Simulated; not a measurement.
## GaP: random displacements

These are results of DFT PBE, scalar-relativistic, plane waves, PAW, not measurements. Settings: plane waves to 420 eV, k-mesh 12×12×4 (Γ-centred), Gaussian smearing 0.05 eV. No spin polarisation. Energies are free energies at this smearing, counted from the undisturbed cell; pressure is positive in compression.

The undisturbed cell (relaxed at this level; this wurtzite form isn't the usual structure):

```
CELL_PARAMETERS angstrom
3.88110 0.00000 0.00000
-1.94055 3.36113 0.00000
0.00000 0.00000 6.39383
ATOMIC_POSITIONS crystal
Ga 0.66667 0.33333 0.49995
Ga 0.33333 0.66667 0.99995
P 0.66667 0.33333 0.87405
P 0.33333 0.66667 0.37405
```

The atoms are displaced (Å, in the unstrained cell):

```tsv
atom	ux	uy	uz
Ga1	-0.061	-0.090	0.071
Ga2	0.006	0.151	-0.026
P3	0.060	-0.045	0.038
P4	-0.005	-0.016	-0.083
```

Strain (Voigt, engineering shear): (-0.0135, 0.0614, -0.0412, 0.0415, 0.0315, 0.0246).

Question: What are the energy change, the stress and the forces?

Answer: ΔE = 136.0 meV/atom; stress (xx, yy, zz, yz, xz, xy; compression positive) (-1.48, -5.24, 10.62, -3.37, -0.57, -0.97) GPa; gap on the mesh 0.23 eV.
```tsv
atom	Fx (eV/Å)	Fy	Fz
Ga1	0.32	0.10	-1.51
Ga2	0.16	-1.66	-0.59
P3	-0.14	1.58	0.15
P4	-0.33	-0.02	1.94
```

Cost: 1 run of about 1.2 core-minutes, on Intel Xeon Processor @ 2.50GHz (Skylake/Cascade Lake) (shared hosts).